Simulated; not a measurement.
Space group Pmmn:1 (No. 59). a = 3.347 Å, b = 3.780 Å, c = 7.949 Å, α = 90.00°, β = 90.00°, γ = 90.00°
```json
{"atom": "V", "site": "2b", "symmetry": "mm2", "x": "0.0000", "y": "0.5000", "z": "0.1176"}
{"atom": "Cl", "site": "2a", "symmetry": "mm2", "x": "0.5000", "y": "0.5000", "z": "0.3323"}
{"atom": "O", "site": "2a", "symmetry": "mm2", "x": "0.5000", "y": "0.5000", "z": "0.9566"}
```

Equation of state of this VClO structure (not necessarily the ground state), with shape and atoms relaxed at each volume where symmetry leaves them free. Computed with DFT PBE+U+D3(BJ), scalar-relativistic, plane waves, PAW.

Settings: cutoff 420 eV, Γ-centred mesh 8×8×4 on the computed 6-atom cell, Gaussian smearing of 0.02 eV; U_eff V 3.25 eV on the d shells (Löwdin-orthogonalised atomic orbitals); collinear spin.

```tsv
V (Å³/atom)	E − E(largest V) (meV/atom)	P (GPa)	gap on mesh (eV)
14.750	28.15	7.20	1.51
15.253	9.96	4.57	1.57
15.756	-0.94	2.55	1.61
16.259	-6.38	1.06	1.64
16.762	-7.90	0.01	1.68
17.265	-6.85	-0.67	1.70
17.768	-4.31	-1.00	1.72
18.438	0.00	-1.09	1.72
```

Fit a third-order Birch–Murnaghan equation to E(V).

V0 = 16.78 Å³/atom, B0 = 26 GPa, B0' = 14.0. B0' is unusual or poorly fixed by this range.

The state reached may not be the lowest one. Moments started parallel, and an antiferromagnetic order may lie lower.

Cost: 8 runs of about 27 core-minutes in all, on Arm Neoverse V2 (shared hosts).